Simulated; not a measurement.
**Bands of YbS**

```
CELL_PARAMETERS angstrom
0.00000 2.83190 2.83190
2.83190 0.00000 2.83190
2.83190 2.83190 0.00000
ATOMIC_POSITIONS crystal
Yb 0.50000 0.50000 0.50000
S 0.00000 0.00000 0.00000
```

Atom numbers follow the list: Yb1, S2.

The cell is the one relaxed in the Materials Project (mp-1820), not relaxed further here; entries there can be hypothetical.

Where the f shell is localised, expect the real compound to differ from this run without U.

No spin–orbit coupling, which matters for the heavy atoms here.

Method: DFT, PBE, all-electron LAPW, scalar-relativistic.

Numerical set-up: a Γ-centred 9×9×9 k mesh, Fermi–Dirac smearing of 0.02 eV, basis error target 0.25 meV/atom, no spin polarisation.

Points in fractions of the reciprocal vectors of this cell: Γ (0, 0, 0), X (0.5, 0, 0.5), U (0.625, 0.25, 0.625), K (0.375, 0.375, 0.75), L (0.5, 0.5, 0.5), W (0.5, 0.25, 0.75). The path joins them by straight lines in the order Γ–X–U–K–Γ–L–W–X; legs that retrace an earlier one aren't tabulated. Energies are in eV from the Fermi level.

Is there a gap?

None at this level of theory (metallic, semimetallic, or a small gap that the functional closes).

List the levels between -20 and 1.5 eV at the symmetry points.


Γ: -14.13, -2.82 (×3), -0.31, -0.20 (×3), 0.04 (×3), 1.08
X: -13.45, -4.70, -3.42 (×2), -0.54, -0.27 (×2), -0.25 (×2), -0.21, -0.09 (×2)
U: -13.29, -4.66, -4.52, -3.73, -0.33, -0.28, -0.27, -0.25 (×2), -0.21, -0.17, 1.14
K: -13.29, -4.66, -4.52, -3.73, -0.33, -0.28, -0.27, -0.25 (×2), -0.21, -0.17, 1.14
L: -13.08, -6.10, -4.00 (×2), -0.35, -0.30 (×2), -0.24 (×2), -0.21, -0.20
W: -13.27, -4.46, -4.30 (×2), -0.30 (×2), -0.26 (×2), -0.24, -0.21, -0.19

Time and hardware: the run behind this (2 atoms in its input) needed 23 s of wall time on one thread (processor not recorded). The program was a development build.
